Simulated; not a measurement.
# CdTe: symmetry broken, then relaxed

Aim: for CdTe, disturb the structure and relax it again.

The COD entry's cell or inner coordinates are ideal or old and differ from later refinements, so a difference from it is no clean test against experiment.

Method: DFT PBEsol, scalar-relativistic, plane waves, PAW.

3 further runs of the same task are left out: 3 set aside as unsound or not needed.

### 1 The structure to begin with

It takes space group F-43m (No. 216, cubic). The conventional cell has a = 6.489 Å, b = 6.489 Å, c = 6.489 Å, α = 90.00°, β = 90.00°, γ = 90.00°. Cd (site symmetry -43m) has 4 Te at 2.81 Å as nearest neighbours. Te (site symmetry -43m) is surrounded by 4 Cd at 2.81 Å.

Structure file:

```xyz
2
Lattice="0.0000 3.2447 3.2447 3.2447 0.0000 3.2447 3.2447 3.2447 0.0000" Properties=species:S:1:pos:R:3 pbc="T T T"
Cd    0.0000    0.0000    0.0000
Te    4.8670    4.8670    4.8670
```

It is the result of an earlier relaxation at this level (volume 34.16 Å³/atom; gap on the mesh: 0.65 eV).

### 2 The reference cell

Reference values: F = -15086.3432 eV; pressure 0.00 GPa; largest force 0.000 eV/Å; gap on the mesh 0.65 eV. It was computed beforehand with the settings of the runs below.

### 3 Breaking the symmetry

All atoms moved at random, sigma 0.02 Å a component, cell strained at random, sigma 0.06. Displacements in the unstrained cell, with the mean shift removed:

```
atom  ux (Å)  uy (Å)  uz (Å)
 Cd1   0.000  -0.018  -0.005
 Te2   0.000   0.018   0.005
```

Strain (xx, yy, zz, yz, xz, xy; engineering shear): (-0.0335, 0.0930, -0.0257, 0.0494, -0.0503, 0.0637).

### 4 Single point of the disturbed structure

Contents of input.yaml:

```yaml
crystal:
  lattice:
    - [0.0218220229, 3.6265631531, 3.241501423]
    - [3.0543496134, 0.1835831146, 3.0797403313]
    - [3.2393269127, 3.6497793607, -0.0013941847]
  atoms:
    - { symbol: Cd, position: [-0.0035414242, 0.002019588, -0.0019469584] }
    - { symbol: Te, position: [0.7535414242, 0.747980412, 0.7519469584] }
basis:
  ecutwfc: 420
kpoints:
  mp_grid: { grid: [8, 8, 8] }
hamiltonian:
  xc: pbesol
scf:
  occupations: { method: gaussian, width: 0.05 }
output:
  forces: true
  stress: true
  eigenvalues: true
```

Command:

```bash
$ dft run input.yaml --threads 1 --pin off --max-ram 2560MiB --backend cpu --events-out ev --progress --plain --runs-dir out
```

Log, shortened:

```text
Warning: RAYON_NUM_THREADS=1 ignored (pool sized by the plan → 1); use --threads N
[...]
Pseudopotentials: kind: paw
Pseudopotential: Cd, paw, valence charge 20, recommended cutoff 420 eV (normal), Cd.paw
Pseudopotential: Te, paw, valence charge 16, recommended cutoff 420 eV (normal), Te.paw
Functional definition: PBEsol
[...]
Crystal: 2 atoms, lattice volume = 70.157 Å³
Basis set: ecut = 420 eV, 1377 PW (Γ), exchange–correlation on 72×60×72 points (8 copies of the dense FFT grid, shifted against one another)
Bands: 22, of which v1, the nominal top of the filled ones, is band 18 counted from 1 (17 counted from 0)
Symmetry: 1 space group operations
Space group: P1 (ITA 1), of the structure as read, at distance tolerance 4.1e-5 Å
k-points: 260 of 512 (time reversal used)
[...]
SCF iter   1: F=—  HF=-15086.214165 eV  |F-HF|=—  |Δ(HF+E_count)|=         —  Δρ=3.77e-3  dr2=1.29e-2  ethr=1.77e-3  ⟨swp⟩=6.1  Hψ=27218  notcnv=0
[...]
SCF iter   6: F=-15086.210402 eV  HF=-15086.210402 eV  |F-HF|=3.61e-8  |Δ(HF+E_count)|=   2.00e-7  Δρ=6.43e-6  dr2=2.68e-8  ethr=2.78e-10  ⟨swp⟩=6.5  Hψ=25352  notcnv=0
[...]
SCF converged after 6 iterations
Free energy (F): -15086.210402 eV
[...]
E sigma→0 (E₀):  -15086.210402 eV
Fermi energy:    7.253222 eV
[...]
--- Forces (eV/Å), atoms counted from 1 ---
  atom   1  Cd    -0.35396001     0.54247664    -0.36794003
  atom   2  Te     0.35394570    -0.54245640     0.36792382
[...]
--- Stress (GPa, compression-positive) ---
        0.288419      -2.228686       2.539352
       -2.228686      -2.247946      -1.953134
        2.539352      -1.953135       0.219737
  P = ⅓ Tr σ = -0.5799 GPa (-5.799 kbar)
--- Band table (eV; the first three rows and the last of 260) ---
  k-point 0: bands = ["-95.0442", "-56.1487", "-56.1407", "-56.1223", "-29.0144", "-29.0068", "-29.0015", "-28.9832", "-28.9777", "-4.1629", "-1.3221", "-1.2600", "-1.2284", "-1.0352", "-1.0220", "6.5534", "6.9525", "7.0084", "7.4970", "11.2211", "11.3308", "12.2571"]
[...]
```

Wall time 38 s (1 thread of AMD EPYC 7R43 (Zen 3), shared host); peak memory 0.69 GiB.

### 5 Relaxation of the disturbed structure

Edit input.yaml of step 4 so:

```diff
@@ -20 +20,6 @@
   eigenvalues: true
+relax:
+  adjacent_minimum: "off"
+  f_tol: 0.01
+  max_steps: 80
+  cell: { stress_tol: 0.1 }
```

Command:

```bash
$ dft run input.yaml --threads 1 --pin off --max-ram 2560MiB --backend cpu --events-out ev --progress --plain --runs-dir out
```

Log:

```text
Warning: RAYON_NUM_THREADS=1 ignored (pool sized by the plan → 1); use --threads N
Engine: dft, x86_64-unknown-linux-gnu
[... 4 set-up lines as earlier in the session ...]
  exchange = pbesol_x
  correlation = pbesol_c
Crystal: 2 atoms, lattice volume = 70.157 Å³
Basis set: ecut = 420 eV, 1377 PW (Γ), exchange–correlation on 72×60×72 points (8 copies of the dense FFT grid, shifted against one another)
Bands: 22, of which v1, the nominal top of the filled ones, is band 18 counted from 1 (17 counted from 0)
[... 2 set-up lines as earlier in the session ...]
k-points: 260 of 512 (time reversal used)
Non-local potential: Cd, projectors of the file, l = 0: 3, l = 1: 2, l = 2: 2, l = 3: 1
Non-local potential: Te, projectors of the file, l = 0: 2, l = 1: 2, l = 2: 2, l = 3: 2
PAW form: soft (Blöchl's): semilocal exchange-correlation on the pseudo side does not see the compensation charge
PAW frozen core: Cd, regenerated for the run's functional, and the local potential with it (the file was generated under x = pbe(κ = 0.804, μ = 0.2195149727645171), c = pbe(β = 0.06672455060314922))
PAW frozen core: Te, regenerated for the run's functional, and the local potential with it (the file was generated under x = pbe(κ = 0.804, μ = 0.2195149727645171), c = pbe(β = 0.06672455060314922))
PAW one-centre angular grid: Cd, 590 points (default); XC on 64 Gauss nodes
PAW one-centre angular grid: Te, 590 points (default); XC on 64 Gauss nodes
Initial density: superposition of atomic densities (neutral atoms: chi_scale 0, normalization atom), corrected by the library's trained network
Initial wavefunctions: pseudopotential atomic-orbital guess
Functional: x = pbesol(κ = 0.804, μ = 0.12345679012345678), c = pbesol(β = 0.046)
SCF iter   1: F=—  HF=-15086.214165 eV  |F-HF|=—  |Δ(HF+E_count)|=         —  Δρ=3.77e-3  dr2=1.29e-2  ethr=1.77e-3  ⟨swp⟩=6.1  Hψ=27218  notcnv=0
preconditioner: auto → none  [insulator: Δε(μ)=0.466 eV  Ē_g=11.151 eV  σ=0.050 eV  W_gap=1.00  n_scr=14 (ndim 8)  ℏωp=18.8 eV  f_vac=0.194  D(μ)=0.00/eV (n_scr^D=0)  ε∞_Penn≈3.8]
SCF iter   2: F=—  HF=-15086.210155 eV  |F-HF|=—  |Δ(HF+E_count)|=   4.01e-3  Δρ=8.83e-4  dr2=2.97e-4  ethr=3.58e-5  ⟨swp⟩=2.3  Hψ=11847  notcnv=0
SCF iter   3: F=—  HF=-15086.210343 eV  |F-HF|=—  |Δ(HF+E_count)|=   1.88e-4  Δρ=4.25e-4  dr2=7.53e-5  ethr=8.25e-7  ⟨swp⟩=2.6  Hψ=7993  notcnv=0
SCF iter   4: F=—  HF=-15086.210406 eV  |F-HF|=—  |Δ(HF+E_count)|=   6.26e-5  Δρ=1.38e-4  dr2=1.50e-5  ethr=2.09e-7  ⟨swp⟩=2.1  Hψ=8054  notcnv=0
SCF iter   5: F=—  HF=-15086.210401 eV  |F-HF|=—  |Δ(HF+E_count)|=   4.37e-6  Δρ=2.37e-5  dr2=2.45e-7  ethr=4.18e-8  ⟨swp⟩=2.6  Hψ=9269  notcnv=0
SCF iter   6: F=-15086.210402 eV  HF=-15086.210402 eV  |F-HF|=3.61e-8  |Δ(HF+E_count)|=   1.99e-7  Δρ=6.43e-6  dr2=2.68e-8  ethr=2.78e-10  ⟨swp⟩=6.5  Hψ=25352  notcnv=0
SCF 1 converged in 6 iterations: F = -15086.210402 eV  dr2 = 2.68e-8
relax step   1: F+E_penalty+E_count = -15086.21040163 eV  Δ(F+E_penalty+E_count) = +0.000e0 eV  max|allowed force component| = 5.425e-1 eV/Å  Δτ_max = 0.0000 Å  P = -0.580 GPa  Ω = 70.157 Å³  (6 SCF iters, dr2 threshold 1.00e-7 eV, accepted)
Crystal: 2 atoms, lattice volume = 67.337 Å³
Basis set: ecut = 420 eV, 1321 PW (Γ), exchange–correlation on 72×60×72 points (8 copies of the dense FFT grid, shifted against one another)
Initial density: handed on by an earlier stage of this run
Initial wavefunctions: those handed on with the density
iter 1 solved again at ethr=2.99e-5 eV; its pass at ethr=3.10e-3 eV (dr2=1.08e-2 eV) is discarded
SCF iter   1: F=—  HF=-15086.318314 eV  |F-HF|=—  |Δ(HF+E_count)|=         —  Δρ=4.42e-3  dr2=1.12e-2  ethr=2.99e-5  ⟨swp⟩=2.0  Hψ=35783  notcnv=0
preconditioner: auto → none  [insulator: Δε(μ)=0.465 eV  Ē_g=11.353 eV  σ=0.050 eV  W_gap=1.00  n_scr=14 (ndim 8)  ℏωp=19.2 eV  f_vac=0.173  D(μ)=0.00/eV (n_scr^D=0)  ε∞_Penn≈3.9]
SCF iter   2: F=—  HF=-15086.315006 eV  |F-HF|=—  |Δ(HF+E_count)|=   3.31e-3  Δρ=1.58e-3  dr2=9.70e-4  ethr=2.99e-5  ⟨swp⟩=2.0  Hψ=8831  notcnv=0
SCF iter   3: F=—  HF=-15086.315005 eV  |F-HF|=—  |Δ(HF+E_count)|=   9.43e-7  Δρ=5.60e-4  dr2=9.52e-5  ethr=2.70e-6  ⟨swp⟩=2.3  Hψ=9449  notcnv=0
SCF iter   4: F=—  HF=-15086.315030 eV  |F-HF|=—  |Δ(HF+E_count)|=   2.48e-5  Δρ=1.54e-4  dr2=1.45e-5  ethr=2.64e-7  ⟨swp⟩=2.0  Hψ=7855  notcnv=0
SCF iter   5: F=—  HF=-15086.315026 eV  |F-HF|=—  |Δ(HF+E_count)|=   3.58e-6  Δρ=4.25e-5  dr2=7.69e-7  ethr=4.03e-8  ⟨swp⟩=2.0  Hψ=10107  notcnv=0
SCF iter   6: F=-15086.315026 eV  HF=-15086.315026 eV  |F-HF|=3.34e-9  |Δ(HF+E_count)|=   4.58e-8  Δρ=8.72e-6  dr2=3.82e-8  ethr=5.56e-10  ⟨swp⟩=6.1  Hψ=25872  notcnv=0
SCF 2 converged in 6 iterations: F = -15086.315026 eV  dr2 = 3.82e-8
relax step   2: F+E_penalty+E_count = -15086.31502649 eV  Δ(F+E_penalty+E_count) = -1.046e-1 eV  max|allowed force component| = 2.041e-1 eV/Å  Δτ_max = 0.0621 Å  P = +0.483 GPa  Ω = 67.337 Å³  energy of the carried Pulay correction = +4.836e-4 eV  (6 SCF iters, dr2 threshold 2.00e-7 eV, accepted)
Crystal: 2 atoms, lattice volume = 68.193 Å³
Basis set: ecut = 420 eV, 1353 PW (Γ), exchange–correlation on 72×60×72 points (8 copies of the dense FFT grid, shifted against one another)
iter 1 solved again at ethr=5.50e-6 eV; its pass at ethr=3.10e-3 eV (dr2=1.98e-3 eV) is discarded
SCF iter   1: F=—  HF=-15086.338243 eV  |F-HF|=—  |Δ(HF+E_count)|=         —  Δρ=1.99e-3  dr2=2.11e-3  ethr=5.50e-6  ⟨swp⟩=2.0  Hψ=37693  notcnv=0
preconditioner: auto → none  [insulator: Δε(μ)=0.556 eV  Ē_g=11.312 eV  σ=0.050 eV  W_gap=1.00  n_scr=14 (ndim 8)  ℏωp=19.1 eV  f_vac=0.182  D(μ)=0.00/eV (n_scr^D=0)  ε∞_Penn≈3.8]
SCF iter   2: F=—  HF=-15086.337803 eV  |F-HF|=—  |Δ(HF+E_count)|=   4.40e-4  Δρ=8.34e-4  dr2=2.77e-4  ethr=5.50e-6  ⟨swp⟩=2.0  Hψ=9360  notcnv=0
SCF iter   3: F=—  HF=-15086.337817 eV  |F-HF|=—  |Δ(HF+E_count)|=   1.42e-5  Δρ=2.62e-4  dr2=2.87e-5  ethr=7.69e-7  ⟨swp⟩=2.2  Hψ=8095  notcnv=0
SCF iter   4: F=—  HF=-15086.337803 eV  |F-HF|=—  |Δ(HF+E_count)|=   1.45e-5  Δρ=5.83e-5  dr2=1.38e-6  ethr=7.99e-8  ⟨swp⟩=2.0  Hψ=9360  notcnv=0
SCF iter   5: F=—  HF=-15086.337803 eV  |F-HF|=—  |Δ(HF+E_count)|=   2.89e-7  Δρ=2.38e-5  dr2=3.79e-7  ethr=5.56e-10  ⟨swp⟩=7.2  Hψ=29279  notcnv=0
SCF iter   6: F=-15086.337803 eV  HF=-15086.337803 eV  |F-HF|=1.15e-9  |Δ(HF+E_count)|=   9.97e-8  Δρ=2.89e-6  dr2=3.13e-9  ethr=5.56e-10  ⟨swp⟩=5.4  Hψ=22544  notcnv=0
SCF 3 converged in 6 iterations: F = -15086.337803 eV  dr2 = 3.13e-9
relax step   3: F+E_penalty+E_count = -15086.33780295 eV  Δ(F+E_penalty+E_count) = -2.278e-2 eV  max|allowed force component| = 6.696e-2 eV/Å  Δτ_max = 0.0339 Å  P = +0.047 GPa  Ω = 68.193 Å³  energy of the carried Pulay correction = +3.347e-4 eV  (6 SCF iters, dr2 threshold 2.00e-7 eV, accepted)
Crystal: 2 atoms, lattice volume = 68.319 Å³
Basis set: ecut = 420 eV, 1363 PW (Γ), exchange–correlation on 72×60×72 points (8 copies of the dense FFT grid, shifted against one another)
iter 1 solved again at ethr=2.15e-6 eV; its pass at ethr=3.10e-3 eV (dr2=7.74e-4 eV) is discarded
SCF iter   1: F=—  HF=-15086.343345 eV  |F-HF|=—  |Δ(HF+E_count)|=         —  Δρ=1.16e-3  dr2=7.93e-4  ethr=2.15e-6  ⟨swp⟩=2.0  Hψ=37370  notcnv=0
preconditioner: auto → none  [insulator: Δε(μ)=0.632 eV  Ē_g=11.307 eV  σ=0.050 eV  W_gap=1.00  n_scr=14 (ndim 8)  ℏωp=19.1 eV  f_vac=0.184  D(μ)=0.00/eV (n_scr^D=0)  ε∞_Penn≈3.8]
SCF iter   2: F=—  HF=-15086.343261 eV  |F-HF|=—  |Δ(HF+E_count)|=   8.39e-5  Δρ=5.29e-4  dr2=1.29e-4  ethr=2.15e-6  ⟨swp⟩=2.8  Hψ=9328  notcnv=0
SCF iter   3: F=—  HF=-15086.343272 eV  |F-HF|=—  |Δ(HF+E_count)|=   1.09e-5  Δρ=1.33e-4  dr2=1.03e-5  ethr=3.58e-7  ⟨swp⟩=2.0  Hψ=7687  notcnv=0
SCF iter   4: F=—  HF=-15086.343271 eV  |F-HF|=—  |Δ(HF+E_count)|=   8.25e-7  Δρ=2.98e-5  dr2=3.40e-7  ethr=2.86e-8  ⟨swp⟩=2.0  Hψ=9360  notcnv=0
SCF iter   5: F=-15086.343271 eV  HF=-15086.343271 eV  |F-HF|=2.64e-9  |Δ(HF+E_count)|=   1.31e-7  Δρ=4.15e-6  dr2=1.02e-8  ethr=5.56e-10  ⟨swp⟩=6.3  Hψ=24950  notcnv=0
SCF 4 converged in 5 iterations: F = -15086.343271 eV  dr2 = 1.02e-8
relax step   4: F+E_penalty+E_count = -15086.34327148 eV  Δ(F+E_penalty+E_count) = -5.469e-3 eV  max|allowed force component| = 1.035e-3 eV/Å  Δτ_max = 0.0150 Å  P = +0.003 GPa  Ω = 68.319 Å³  energy of the carried Pulay correction = +3.130e-4 eV  (5 SCF iters, dr2 threshold 2.00e-7 eV, accepted)
Basis set: ecut = 420 eV, 1363 PW (Γ), exchange–correlation on 64×64×64 points (8 copies of the dense FFT grid, shifted against one another)
Initial wavefunctions: pseudopotential atomic-orbital guess (no wavefunctions were taken with the density)
iter 1 solved again at ethr=1.09e-7 eV; its pass at ethr=3.10e-3 eV (dr2=3.91e-5 eV) is discarded
SCF iter   1: F=—  HF=-15086.342554 eV  |F-HF|=—  |Δ(HF+E_count)|=         —  Δρ=2.26e-4  dr2=1.77e-6  ethr=1.09e-7  ⟨swp⟩=4.0  Hψ=42308  notcnv=0
preconditioner: auto → none  [insulator: Δε(μ)=0.639 eV  Ē_g=11.307 eV  σ=0.050 eV  W_gap=1.00  n_scr=14 (ndim 8)  ℏωp=19.1 eV  f_vac=0.182  D(μ)=0.00/eV (n_scr^D=0)  ε∞_Penn≈3.8]
SCF iter   2: F=—  HF=-15086.342926 eV  |F-HF|=—  |Δ(HF+E_count)|=   3.73e-4  Δρ=1.12e-4  dr2=4.35e-7  ethr=4.90e-9  ⟨swp⟩=2.0  Hψ=8112  notcnv=0
SCF iter   3: F=—  HF=-15086.343042 eV  |F-HF|=—  |Δ(HF+E_count)|=   1.15e-4  Δρ=2.17e-5  dr2=8.70e-8  ethr=1.21e-9  ⟨swp⟩=2.0  Hψ=8060  notcnv=0
SCF iter   4: F=—  HF=-15086.343045 eV  |F-HF|=—  |Δ(HF+E_count)|=   2.94e-6  Δρ=3.66e-6  dr2=3.60e-9  ethr=2.42e-10  ⟨swp⟩=2.0  Hψ=10159  notcnv=0
SCF iter   5: F=—  HF=-15086.343045 eV  |F-HF|=—  |Δ(HF+E_count)|=   7.11e-8  Δρ=1.36e-6  dr2=2.64e-10  ethr=1.00e-11  ⟨swp⟩=2.3  Hψ=8738  notcnv=0
SCF iter   6: F=-15086.343045 eV  HF=-15086.343045 eV  |F-HF|=1.09e-9  |Δ(HF+E_count)|=   1.25e-8  Δρ=3.88e-7  dr2=2.59e-11  ethr=1.00e-12  ⟨swp⟩=5.4  Hψ=21363  notcnv=0
SCF 5 converged in 6 iterations: F = -15086.343045 eV  dr2 = 2.59e-11
relax step   5: F+E_penalty+E_count = -15086.34304471 eV  Δ(F+E_penalty+E_count) = +2.268e-4 eV  max|allowed force component| = 1.142e-3 eV/Å  Δτ_max = 0.0000 Å  P = -0.002 GPa  Ω = 68.319 Å³  stress off target by 7.67e-2 GPa  SCF on the basis re-selected at this cell (its energy is not comparable with the rows above)  (6 SCF iters)
basis re-selected at this cell: Δ(F+E_penalty+E_count) = +2.268e-4 eV, ΔP = -0.005 GPa vs the last step (what re-selecting the basis moved, of the pressure what is left beyond the Pulay correction that the steps carried, after the strain that the cell walked since its last selection, with what the two solves' SCF thresholds leave and, on support functions, any second-order correction that the steps lacked; it is no measure of the basis error at this ecutwfc). The dense FFT grid was sized anew with the basis: this SCF ran on 32×32×32 points, the steps before it on 36×30×36, so part of this shift can come from that change (see relax.cell in the input reference). This SCF's stress stands 7.67e-2 GPa from its target on what of the cell is left free (relax.cell.stress_tol is 1.00e-1 GPa) and its largest allowed force component is 1.14e-3 eV/Å (relax.f_tol is 1.00e-2 eV/Å): within both
SCF converged after 6 iterations
Free energy (F): -15086.343045 eV
Harris-Foulkes:  -15086.343045 eV  (|F-HF|=1.09e-9)
Internal energy: -15086.343045 eV  (E = F + TS)
E sigma→0 (E₀):  -15086.343045 eV
Fermi energy:    7.595565 eV
--- Per-component energies (eV) ---
  E_band       = -795.168490
  E_kinetic    = 685.728796
  E_local      = -5431.042108  (includes V_loc(G=0)·N_el)
  E_nonlocal   = -271.207827
  E_hartree    = 2733.383953
  E_xc         = -298.586610
  E_vxc        = -324.918440  (∫ρ·V_xc dr)
  E_paw        = -8598.912115  (= ΣΔE_a)
  E_vpaw       = -920.496717  (= ΣTr[D̂ρ^β])
  E_aug_tail   = -0.000154  (compensation charges beyond the density's cutoff)
  E_ewald      = -3906.423756
  E_core_change = 0.716775  (= ΣΔE_core)
  E_smearing   = -0.000000  (= −TS)
  E_closure    = 0.000000  (closes the sum)
  Σ components = -15086.343045   (vs F -15086.343045, Δ=0.00e0)
--- Forces (eV/Å), atoms counted from 1 ---
  atom   1  Cd     0.00075269    -0.00114236     0.00085761
  atom   2  Te    -0.00075263     0.00114230    -0.00085753
  max |Σ_I F_I| component: 8.35e-8 eV/Å
--- Stress (GPa, compression-positive) ---
        0.042183      -0.014127       0.009493
       -0.014127      -0.073674      -0.012911
        0.009493      -0.012911       0.024572
  P = ⅓ Tr σ = -0.0023 GPa (-0.023 kbar)
--- Band table (eV; the first three rows and the last of 260) ---
  k-point 0: bands = ["-94.7085", "-55.8018", "-55.8016", "-55.8006", "-28.7094", "-28.7091", "-28.7081", "-28.7013", "-28.6999", "-3.9267", "-0.9686", "-0.9674", "-0.9669", "-0.7059", "-0.7047", "7.2518", "7.2704", "7.2759", "7.9144", "11.8328", "11.8333", "11.8430"]
  k-point 1: bands = ["-94.7085", "-55.8018", "-55.8016", "-55.8006", "-28.7094", "-28.7091", "-28.7081", "-28.7013", "-28.6999", "-3.8679", "-0.9571", "-0.9558", "-0.9234", "-0.7067", "-0.7057", "6.0129", "7.1189", "7.1395", "8.8256", "11.7892", "12.0451", "12.0537"]
  k-point 2: bands = ["-94.7085", "-55.8018", "-55.8016", "-55.8006", "-28.7094", "-28.7090", "-28.7080", "-28.7013", "-28.6999", "-3.7248", "-0.9323", "-0.9309", "-0.7735", "-0.7060", "-0.7056", "4.5165", "6.8248", "6.8515", "9.1729", "12.3748", "12.3963", "12.5306"]
  k-point 259: bands = ["-94.7085", "-55.8018", "-55.8016", "-55.8006", "-28.7092", "-28.7090", "-28.7079", "-28.7012", "-28.6998", "-3.5242", "-0.9048", "-0.9031", "-0.6972", "-0.6959", "-0.3649", "2.8240", "6.4800", "6.5049", "9.0037", "12.4060", "12.4435", "14.1797"]
--- Relaxed structure (4 steps of the walk, 4 accepted, 1 SCFs on fresh bases) ---
  F+E_penalty+E_count = -15086.34304471 eV   max|allowed force component| = 1.142e-3 eV/Å   (the final SCF, on the basis selected at the relaxed cell)
  cell:  # Å, volume = 68.3187 Å³
    - [0.00010048646182019005, 3.259445221892001, 3.2408010382302237]
    - [3.2352697302917264, 0.0030246673790419037, 3.2386049062783484]
    - [3.237412433941521, 3.259671716721264, 3.363915467559332e-6]
  atoms:
    - { symbol: Cd, position: [7.61511632893733e-5, -0.000277671193207445, 9.515851160119866e-5] }
    - { symbol: Te, position: [0.7499238488367106, 0.7502776711932075, 0.7499048414883992] }
```

Wall time 3.9 min (1 thread of AMD EPYC 7R43 (Zen 3), shared host); peak memory 0.71 GiB.

Relaxation path:

```csv
step,E - E(step 1) (eV/cell),largest force component (eV/Å),pressure (GPa),volume (Å³)
1,0.0000,0.5425,-0.58,70.16
2,-0.1046,0.2041,0.48,67.34
3,-0.1274,0.0670,0.05,68.19
4,-0.1329,0.0010,0.00,68.32
5,-0.1326,0.0011,0.00,68.32
```

Step 1 is the start. Step 5 repeats the geometry before it on a plane-wave basis chosen anew for that cell, so its energy need not be comparable with the rows above.

|  | before | after | change |
| --- | --- | --- | --- |
| a (Å) | 4.864 | 4.596 | -5.5 % |
| b (Å) | 4.341 | 4.578 | +5.4 % |
| c (Å) | 4.880 | 4.594 | -5.9 % |
| β (°) | 55.92 | 59.79 | +6.9 % |
| γ (°) | 59.51 | 60.05 | +0.9 % |
| volume (Å³/atom) | 35.08 | 34.16 | -2.6 % |
| shortest distance (Å) | 2.675 | 2.810 | +5.0 % |
| space group (0.01 Å) | P1 | F222 | changed |

### 6 What came out

```
                                 quantity                                      value
                  cost of the disturbance                              66.4 meV/atom
end of the relaxation, from the reference                              +0.1 meV/atom
                        final space group  F-43m (tolerance 0.05 Å; reference F-43m)
                            volume change                                    -0.00 %
```

In words: The relaxation returns to the undisturbed structure, within 1.5 meV/atom: a sign of a true local minimum against this disturbance. Spin-orbit coupling is left out, which matters for the bands of Te.
